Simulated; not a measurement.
**KRb2ScF6 — K-41 NMR of the central transition**

Cell: a measured structure from the Crystallography Open Database (COD), ions relaxed with PBE at fixed cell.

Space group P2_1/c (No. 14); a = 6.3630, b = 6.3490, c = 11.0074 Å, β = 125.21°.

```
site  Wyckoff  site symmetry       x       y       z
   K       2d             -1  0.5000  0.0000  0.5000
  Rb       4e              1  0.7550  0.9692  0.2503
  Sc       2a             -1  0.0000  0.0000  0.0000
  F9       4e              1  0.2875  0.0168  0.2199
 F13       4e              1  0.7782  0.1843  0.0340
 F17       4e              1  0.1427  0.2593  0.9635
```

One atom of each set is listed.

Computed with an electronic-structure code: DFT, PBE, plane waves and PAW, scalar-relativistic, 420 eV cutoff, Γ-centred 4×3×3 k-points, Fermi–Dirac smearing 0.02 eV.

K-41 has I = 3/2 and Q = 73.40 mb (Pyykkö 2018); at 16.4 T its Larmor frequency is ν₀ = 17.9 MHz. Only the quadrupole interaction is simulated: positions count from each site's isotropic chemical shift, and J coupling is left out, as are shift anisotropy and dipolar coupling, which fast spinning averages.

(1) Give C_Q, η, the quadrupolar product P_Q = |C_Q|(1 + η²/3)^½, the second-order isotropic shift and the breadth of the pattern (fast magic-angle spinning) for each K site.

Results:

(1) 

| site | first shell | C_Q (MHz) | η | P_Q (MHz) | δ_QIS (ppm) | breadth (kHz) |
| --- | --- | --- | --- | --- | --- | --- |
| K | 6 F at 2.55–2.57 Å | 0.607 | 0.66 | 0.650 | -33.0 | 1.36 |

δ_QIS = −(ν_Q²/30ν₀²)[I(I+1) − 3/4](1 + η²/3) × 10⁶ ppm with ν_Q = 3|C_Q|/[2I(2I−1)]; it falls as 1/B₀² in ppm, and the breadth as 1/B₀ in kHz.

The relaxation (4 steps) took 2.2 min of wall time (2.2 min of CPU time) and 0.86 GiB at its peak, on 1 thread of Arm Neoverse V2 (aarch64; 32 cores open to the job, memory cap 3.0 GiB, no GPU), a shared host with a load of 0.6 a core.
